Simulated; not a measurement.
## InBi: convergence with ecutfock ratio

Input of the first run (ecutfock ratio 1); the others differ in this setting and in those tied to it:

The input input.yaml:

```yaml
crystal:
  lattice:
    - [4.9589, 0.0, 0.0]
    - [0.0, 4.9589, 0.0]
    - [0.0, 0.0, 4.8396]
  atoms:
    - { symbol: Bi, position: [0.5, 0.0, 0.6082] }
    - { symbol: Bi, position: [0.0, 0.5, 0.3918] }
    - { symbol: In, position: [0.5, 0.5, 0.0] }
    - { symbol: In, position: [0.0, 0.0, 0.0] }
hamiltonian:
  xc: pbe0
  pseudopotentials: { kind: paw }
kpoints:
  mp_grid: { grid: [3, 3, 3] }
scf:
  occupations: { method: cold, width: 0.05 }
  exx: { ecutfock_ratio: 1 }
output:
  forces: true
  stress: true
  eigenvalues: true
```

Potentials or basis: built-in PAW.

Run with:

```sh
$ dft run input.yaml --threads 2 --pin off --max-ram 5632MiB --backend cpu --events-out ev --progress --plain --runs-dir out
```

Hardware: 2 threads of Arm Neoverse V2, on a shared host.

```
ecutfock ratio  energy less the tightest run, at zero smearing (meV/atom)  SCF cycles  CPU time (s)  peak memory (GiB)
             1                                                      34.04          34            47               0.92
             2                                                      -0.09          35            54                1.1
             3                                                       0.00          35            56                1.1
             4                                                       0.00          34            55                1.1
```

Against the tightest run, the energy stays within 1 meV/atom from 2 on. The tightest run that finished is the yardstick and may itself not be fully converged.

Caveat, for the tightest run too: the k mesh is coarse (spacing up to 0.43 Å⁻¹), so the values aren't converged, least of all with exact exchange; spin-orbit coupling is left out, which moves the levels of the heavy elements.
